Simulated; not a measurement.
## A run on InSb that went wrong

Someone meant to compute InSb with PBE, plane waves and PAW and wrote this input.

```yaml
crystal:
  lattice:
    - [5.92042, 0.0, 0.0]
    - [0.0, 5.938004, 0.0]
    - [0.0, 0.0, 3.222499]
  atoms:
    - { symbol: In, position: [0.0237438101, -0.0020090055, -0.1156510478] }
    - { symbol: In, position: [0.5074813049, 0.4646407907, 0.9493658864] }
    - { symbol: Sb, position: [-0.002768031, 0.4831837641, 0.2639916311] }
    - { symbol: Sb, position: [0.5300966981, 0.0086416767, 0.737355515] }
basis:
  ecutwfc: 420
kpoints:
  mp_grid: { grid: [4, 4, 6] }
hamiltonian:
  xc: pbe
scf:
  occupations: { method: gaussian, width: 0.1 }
output:
  forces: true
  stress: true
  eigenvalues: true
relax:
  adjacent_minimum: "off"
  f_tol: 0.005
  max_steps: 1
  cell: { stress_tol: 0.05 }
```

Command:

```bash
dft run input.yaml --threads 1 --pin off --max-ram 2560MiB --backend cpu --events-out ev --progress --plain --runs-dir out
```

The program printed (HF is the Harris–Foulkes energy, dr2 the density residual in eV):

```text
Pseudopotential: In, paw, valence charge 13, recommended cutoff 420 eV (normal)
Pseudopotential: Sb, paw, valence charge 15, recommended cutoff 420 eV (normal)
Crystal: 4 atoms, lattice volume = 113.288 Å³
Basis set: ecut = 420 eV, 2203 PW (Γ), exchange–correlation on 80×80×48 points (8 copies of the dense FFT grid, shifted against one another)
Bands: 34, of which v1, the nominal top of the filled ones, is band 28 counted from 1 (27 counted from 0)
Symmetry: 1 space group operations
Space group: P1 (ITA 1), of the structure as read, at distance tolerance 4.8e-5 Å
k-points: 52 of 96 (time reversal used)
Initial density: superposition of atomic densities, corrected by the library's trained network
SCF iter   1: HF=-24164.444022 eV  Δρ=1.85e-3  dr2=1.03e-2
SCF iter   2: HF=-24164.439206 eV  Δρ=1.25e-3  dr2=4.71e-3
SCF iter   3: HF=-24164.438356 eV  Δρ=6.67e-4  dr2=7.13e-4
SCF iter   4: HF=-24164.438121 eV  Δρ=3.86e-4  dr2=1.48e-4
   ...
SCF iter   9: HF=-24164.438070 eV  Δρ=1.12e-6  dr2=1.58e-9
SCF iter  10: HF=-24164.438070 eV  Δρ=1.99e-7  dr2=1.17e-10
SCF iter  11: F=-24164.438070 eV  HF=-24164.438070 eV  Δρ=7.31e-8  dr2=1.33e-11
SCF 1 converged in 11 iterations: F = -24164.438070 eV  dr2 = 1.33e-11
relax step   1: F+E_penalty+E_count = -24164.43807026 eV  Δ(F+E_penalty+E_count) = +0.000e0 eV  max|allowed force component| = 1.238e0 eV/Å  Δτ_max = 0.0000 Å  P = +1.390 GPa  Ω = 113.288 Å³  (11 SCF iters, accepted)
Step failed. What follows is not a result of the run: it is the report of the last solve that finished, which converged after 11 SCF iterations.
Free energy (F): -24164.438070 eV
E sigma→0 (E₀):  -24164.435717 eV
Entropy (-TS):   -0.004707 eV (-1.177 meV/atom)
Fermi energy:    10.094595 eV
--- Forces (eV/Å), atoms counted from 1 ---
  atom   1  In     0.18937849    -0.26359379     0.14301523
  atom   2  In    -0.21208745     1.15446842     0.21963088
  atom   3  Sb     0.30296994     0.34730495    -0.07197304
  atom   4  Sb    -0.28026108    -1.23817964    -0.29067298
--- Stress (GPa, compression-positive) ---
        2.720146      -0.037766       0.394428
       -0.037766       4.408805       1.192524
        0.394428       1.192524      -2.959539
  P = ⅓ Tr σ = 1.3898 GPa (13.898 kbar)
```

Problem. What is the cause?
A. Plain mixing at a large step in a long cell
B. No spin polarisation on a magnet
C. A relaxation cut at too few steps
D. A smearing that washes the moments out
E. Too few SCF iterations allowed

Solution. C. Forces or stress still stood over their tolerances at the last step allowed. The cure is more steps.

Mended input, as a difference:

```diff
 relax:
-  max_steps: 1
+  max_steps: 100
```

With the mended input the run converges and gives no gap, a largest force of 0.005 eV/Å.

The mended run took 2.7 min on 1 thread of Intel(R) Xeon(R) Processor @ 2.70GHz, with other jobs on the host, peak memory 0.48 GiB.

This form isn't the usual stable structure of the compound.